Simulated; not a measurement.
## PdPt: the effect of functional

PdPt:

```
Pt Pd
1.0
     1.36470    0.78791    4.49873
    -1.36470    0.78791    4.49873
     0.00000   -1.57582    4.49873
Pt Pd
1 1
Direct
  0.50000 0.50000 0.50000
  0.00000 0.00000 0.00000
```

The cell comes from a database or a generator and needn't be the stable form of this composition.

The cell isn't the ideal one: volume scaled by 0.96.

Alike in all runs:

```yaml
Program: an electronic-structure code
Task: single point
Potentials_or_basis: built-in PAW
k_mesh: 11 × 11 × 11
Occupations: fermi-dirac, width 0.05 eV
Spin: no spin polarisation
```

| functional | cutoff | pressure (GPa) |
| --- | --- | --- |
| LDA | 420 eV (not typed: the program's choice for these potentials) | -1.8 |
| PBEsol | 420 eV (not typed: the program's choice for these potentials) | 4.1 |
| r2SCAN | 500 eV (not typed: the program's choice for these potentials) | ? |

Task: What does the run with functional r2SCAN give?

Result: Pressure 9.3 GPa.

Caveats: the PAW data sets come from PBE, with cores solved anew for the run's functional, which leaves a small shift of forces and pressure.

Wall time of the runs with 2 atoms in the input: LDA single point, 3.7 s; PBEsol single point, 5.6 s; r2SCAN single point, 10 s. They ran on one thread of Intel Xeon at 2.3 GHz. Each time covers all that its run computed. The hosts were shared, so the times are rough. The program was a development build.
